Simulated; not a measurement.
CaTiO₃: field gradients at two levels of theory

Cell: a Materials Project structure (computed, not necessarily an observed phase), atoms as given.

Space group Pnma (No. 62); a = 5.4628, b = 7.6364, c = 5.3720 Å.

```csv
site,Wyckoff,site symmetry,x,y,z
Ca,4c,.m.,0.5424,0.7500,0.5091
Ti,4b,-1,0.5000,0.5000,0.0000
O9,4c,.m.,0.4813,0.7500,0.0768
O13,8d,1,0.7896,0.9598,0.7903
```

One atom of each set is listed.

First run. Level of theory: DFT, PBE, plane waves and PAW, scalar-relativistic, 420 eV cutoff, Γ-centred 5×3×5 k-points, Fermi–Dirac smearing 0.02 eV.

```tsv
site	V_zz (10²¹ V/m²)	η
Ca	-1.90	0.42
Ti	-0.59	0.67
O9	1.42	0.52
O13	-1.53	0.85
```

Second run. The same atoms and settings, except that the functional is r2SCAN and the cutoff is 500 eV.

Task: Given the first result, estimate the second.

Result: 

| site | V_zz | η | change of V_zz |
| --- | --- | --- | --- |
| Ca | -1.97 | 0.44 | -0.07 |
| Ti | -0.54 | 0.76 | +0.05 |
| O9 | 1.70 | 0.41 | +0.28 |
| O13 | 1.70 | 0.97 | – |

The largest change of V_zz along a kept axis is on O9, from 1.42 to 1.70. In per cent, |V_zz| changes by +4 on Ca, -8 on Ti, +20 on O (all sites that start above 0.5, bar those whose gradient vanishes or changes sign or whose main axis turns by over 40°). On O13 the largest principal value lies along another axis in the second run, so the two V_zz can't be compared directly.

Timing: of two timed runs behind this (inputs of 20 atoms), the shorter needed 35 s of wall time and the longer 80 s, on one thread of Arm Neoverse V1. Launch command: `dft run input.yaml --threads 1 --pin off --max-ram 2560MiB --backend cpu --events-out ev --progress --plain --runs-dir out`. The hosts were shared, so the times are rough. The program was a development build.
